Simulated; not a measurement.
Theory: DFT PBE, scalar-relativistic, plane waves, PAW. Settings: cutoff 420 eV, Γ-centred meshes spaced at most about 0.3 Å⁻¹, and about 0.25 Å⁻¹ or finer for metals (2π included), Gaussian smearing. No spin polarisation.

Each guess is relaxed in cell and atoms at zero pressure, on a coarse mesh first where it starts far from rest and then on a converged one. The steps can't lower the symmetry of the start, but it can rise. Energies are static (0 K, no zero-point motion).

Two unrelaxed guesses for Li3P:

A.

```
Li P
1.0
     3.67188    0.00000    0.00000
     0.00000    3.67188    0.00000
     0.00000    0.00000    3.67188
Li P
3 1
Cartesian
  0.0000 1.8359 1.8359
  1.8359 1.8359 0.0000
  1.8359 0.0000 1.8359
  0.0000 0.0000 0.0000
```

B.

```
Li P
1.0
     6.35935    0.00000    0.00000
    -3.17968    5.50736    0.00000
     0.00000    0.00000    6.19126
Li P
6 2
Direct
  0.96830 0.44159 0.27213
  0.55841 0.52671 0.27213
  0.47329 0.03170 0.27213
  0.96830 0.44159 0.72787
  0.55841 0.52671 0.72787
  0.47329 0.03170 0.72787
  0.33333 0.66667 0.50000
  0.66667 0.33333 0.00000
```

Question: Which guess leads to the lower structure, and by how much?

Answer: B ends lower, by 52 meV/atom. A: Pm-3m at 12.4 Å³/atom → Pm-3m (Cu3Au (L1_2) type) at 14.1 Å³/atom; B: P-6 at 27.1 Å³/atom → P-62c at 21.8 Å³/atom. Counting Li atoms around P (those within 1.25 times the shortest such distance or 1.15 times the sum of covalent radii), the end of A has P 12 and the end of B has P 6. End of A. Conventional cell: a = 3.831 Å. Around Li lie 4 P at 2.71 Å and 8 Li at 2.71 Å; P has 12 Li at 2.71 Å. End of B. Conventional cell: a = 5.585 Å, c = 6.457 Å. Li is surrounded by 2 P at 2.39 Å; P is surrounded by 6 Li at 2.39 Å.

Cells without such a test can be saddle points. Shaken at random and relaxed again, the end of B falls into a cell with space group C2 (No. 5), 129 meV/atom lower, so it is a saddle point or a shallow minimum. Neither end is the lowest form computed: that has the Na3As type, space group P6_3/mmc (No. 194), is reached from a Materials Project cell and lies 240 meV/atom below the better end. Some structure types and database cells were kept out of the candidates from the start, so a known form may be missing.
